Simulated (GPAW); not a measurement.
Crystal: TiAu.

```
Au Ti
1.0
     3.25400    0.00000    0.00000
     0.00000    3.25400    0.00000
     0.00000    0.00000    3.25400
Au Ti
1 1
Direct
  0.00000 0.00000 0.00000
  0.50000 0.50000 0.50000
```

Measurements of this composition are mostly on another form, of space group No. 51.

Base run:

- Program: GPAW 26.7.0
- Functional: LDA
- Potentials or basis: the program's PAW data sets (release 1.2.1) made for this functional
- Cutoff: 600 eV
- Basis: pw
- k mesh: 8 × 8 × 8
- Occupations: gaussian, width 0.05 eV
- Spin: no spin polarisation

Its results: band gap on the k mesh none (metal or under the smearing width); pressure -8.7 GPa.

Task: The run is repeated on the same cell with these changes: functional from LDA to RPBE; occupations from gaussian, width 0.05 eV to gaussian, width 0.1 eV. What comes out?

Result: Band gap on the k mesh none (metal or under the smearing width); pressure 5.0 GPa.

Caveats: with these Cu and Au data sets, volumes or pressures lay over 1.5 % or 2 GPa off other programs in two to four cells of ten.

Wall times with 2 atoms in the input: LDA single point, 17 s; RPBE single point, 18 s. They ran on one thread of Arm Neoverse V1. This isn't a like-for-like benchmark. The hosts were shared, so the times are rough.
